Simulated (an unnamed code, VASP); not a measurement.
**One calculation of WC, two programs**

Contents of INCAR:

```
PREC     = Accurate       # precision mode
ENCUT    = 600            # plane-wave cutoff, eV
EDIFF    = 1E-6           # SCF threshold, eV
ISMEAR   = 0              # smearing method
SIGMA    = 0.1            # smearing width, eV
LREAL    = False          # projectors in reciprocal space
LASPH    = True           # aspherical terms in the spheres
NELM     = 100            # most SCF steps
ALGO     = Normal         # electronic algorithm
ISIF     = 3              # what is computed and relaxed
LWAVE    = False          # write WAVECAR
LCHARG   = False          # write CHGCAR
GGA      = PE             # functional
IVDW     = 12             # dispersion correction
IBRION   = 2              # ionic algorithm
NSW      = 70             # ionic steps
EDIFFG   = -0.005         # ionic threshold
```

KPOINTS

```
regular mesh
0
Gamma
  18 18 14
```

The input POSCAR:

```
WC
1.0
    2.9216789062      0.0000000000      0.0000000000
   -1.4608394531      2.5302481545      0.0000000000
    0.0000000000      0.0000000000      2.8470525963
W C
1 1
Direct
    0.0000000000      0.0000000000      0.0000000000
    0.6666666667      0.3333333333      0.5000000000
```

Input for the unnamed code:

```yaml
crystal:
  lattice:
    - [2.9216789061, 0.0, 0.0]
    - [-1.460839453, 2.5302481544, 0.0]
    - [0.0, 0.0, 2.8470525964]
  atoms:
    - { symbol: W, position: [0.0, 0.0, 0.0] }
    - { symbol: C, position: [0.6666666667, 0.3333333333, 0.5] }
basis:
  ecutwfc: 420
kpoints:
  mp_grid: { grid: [18, 18, 14] }
hamiltonian:
  xc: pbe
  dispersion: d3bj
scf:
  occupations: { method: gaussian, width: 0.1 }
output:
  forces: true
  stress: true
  eigenvalues: true
relax:
  adjacent_minimum: "off"
  f_tol: 0.005
  max_steps: 50
  cell: { stress_tol: 0.05 }
```

Alike in both runs: task relaxation of cell and atoms; functional PBE; dispersion D3(BJ); k mesh 18 × 18 × 14; occupations gaussian, width 0.1 eV; no spin polarisation.

|  | VASP | unnamed code |
| --- | --- | --- |
| version | VASP 6.6.1 | unnamed code |
| potentials or method | VASP PAW PBE potentials, release 64 (W_sv, C) | scalar-relativistic, plane waves, PAW |
| plane-wave cutoff (eV) | 600 | 420 |
| valence electrons in the cell | 18 | 18 |

```tsv
	VASP	unnamed code	unnamed code less VASP
gap on the k mesh at the Fermi level, each at its own relaxed structure (eV)	none	none	-
relaxed volume (Å³/atom)	10.36	10.33	-0.025
relaxed cell length with the largest relative difference (Å)	2.835	2.833	-0.0027
energy change over the relaxation (meV/atom)	-3	-4	-1.1
```

A gap of «none» marks a metal or a gap that the smearing closes.

Caveats: pairwise dispersion overbinds metals, which lowers pressure and volume. Spin-orbit coupling is left out, which matters for the levels of W.

Run times:

- unnamed code: 36 s of wall time on 1 thread of an Arm Neoverse V2, started by `dft run input.yaml --threads 1 --pin off --max-ram 2560MiB --backend cpu --events-out ev --progress --plain --runs-dir out`.

Each run was timed once on a host shared with other jobs, which can slow it. The unnamed code's time covers its whole relaxation, of 5 steps. The unnamed code was a development build. These times show the scale of the cost.
